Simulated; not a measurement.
## How much do the gradients of KLiB2H8 depend on the method?

Cell: a computed structure from the Materials Project (it need not be an observed phase), atoms as given.

Space group Pnma (No. 62); a = 7.8974, b = 4.4054, c = 14.0926 Å.

| site | Wyckoff | site symmetry | x | y | z |
| --- | --- | --- | --- | --- | --- |
| K | 4c | .m. | 0.3402 | 0.2500 | 0.1292 |
| Li | 4c | .m. | 0.1883 | 0.2500 | 0.8624 |
| B9 | 4c | .m. | 0.2460 | 0.2500 | 0.4531 |
| B13 | 4c | .m. | 0.9294 | 0.2500 | 0.7624 |
| H17 | 8d | 1 | 0.3344 | 0.4739 | 0.4696 |
| H25 | 4c | .m. | 0.1974 | 0.2500 | 0.3708 |
| H29 | 4c | .m. | 0.1228 | 0.2500 | 0.5066 |
| H33 | 8d | 1 | 0.9901 | 0.4803 | 0.7977 |
| H41 | 4c | .m. | 0.7766 | 0.2500 | 0.7766 |
| H45 | 4c | .m. | 0.9550 | 0.2500 | 0.6763 |

One atom of each set is listed.

First run. Method: Kohn–Sham DFT, PBE, plane waves and PAW, scalar-relativistic, 420 eV cutoff, Γ-centred 4×6×2 k-points, Fermi–Dirac smearing 0.02 eV.

```tsv
site	V_zz (10²¹ V/m²)	η
K	-0.30	0.82
Li	0.033	0.21
B9	-0.15	1.00
B13	-0.14	0.35
H17	1.73	0.11
H25	1.79	0.01
H29	1.75	0.00
H33	1.71	0.07
H41	1.77	0.05
H45	1.72	0.06
```

Second run. The same atoms and settings, except that the functional is r2SCAN and the cutoff is 500 eV.

**Question.** Given the first result, estimate the second.

**Answer.** 

```tsv
site	V_zz	η	change of V_zz
K	-0.36	0.72	-0.06
Li	0.028	0.05	-0.01
B9	-0.13	0.91	+0.02
B13	-0.14	0.24	0.00
H17	1.73	0.12	0.00
H25	1.79	0.02	0.00
H29	1.74	0.00	-0.01
H33	1.71	0.08	0.00
H41	1.77	0.05	0.00
H45	1.72	0.06	0.00
```

The largest change of V_zz is on K, from -0.30 to -0.36.

The lattice is static: at room temperature BH₄ may turn and average the couplings of its hydrogen.

Cost: of two timed runs behind this (inputs of 48 atoms), the shorter took 64 s of wall time and the longer 1.9 min, on one thread of AMD EPYC 9R14 (Zen 4). Launch command: `dft run input.yaml --threads 1 --pin off --max-ram 2560MiB --backend cpu --events-out ev --progress --plain --runs-dir out`. The hosts were shared with other jobs. The program was a development build.
